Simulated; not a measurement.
## Er, hcp: geometry optimisation

Computed with an electronic-structure code, DFT, r2SCAN, plane waves (500 eV) with PAW, scalar-relativistic. (PAW data from PBE, frozen cores regenerated.)

k-point mesh 10×10×6, Fermi-Dirac smearing 0.05 eV, starting moments 3.00, -3.00 μB. Cell and atoms relax.

Starting structure:

```yaml
crystal:
  lattice:
    - [3.55880, 0.00000, 0.00000]
    - [-1.77940, 3.08201, 0.00000]
    - [0.00000, 0.00000, 5.58740]
  atoms:
    - { symbol: Er, position: [0.33333, 0.66667, 0.25000] }
    - { symbol: Er, position: [0.66667, 0.33333, 0.75000] }
```

Task: The pressure at the start is 2.1 GPa. By how much does the volume change?

Result: From 30.64 to 32.57 Å³ per atom, 6.3 %. The final cell has a = 3.604 Å, c = 5.790 Å (c/a = 1.606).

Task: How much energy does the relaxation gain?

Result: 14.0 meV per atom.

Task: Which magnetic state does it end in?

Result: ferrimagnetic, largest moment 3.23 μB in the atomic sphere; moments 3.23, -2.58 μB.

Open f shells have many self-consistent states, so the state found may not be the lowest.

Timing: the r2SCAN relaxation behind this (2 atoms in its input) needed 2.5 min on 4 threads (processor not recorded). The program was a development build.
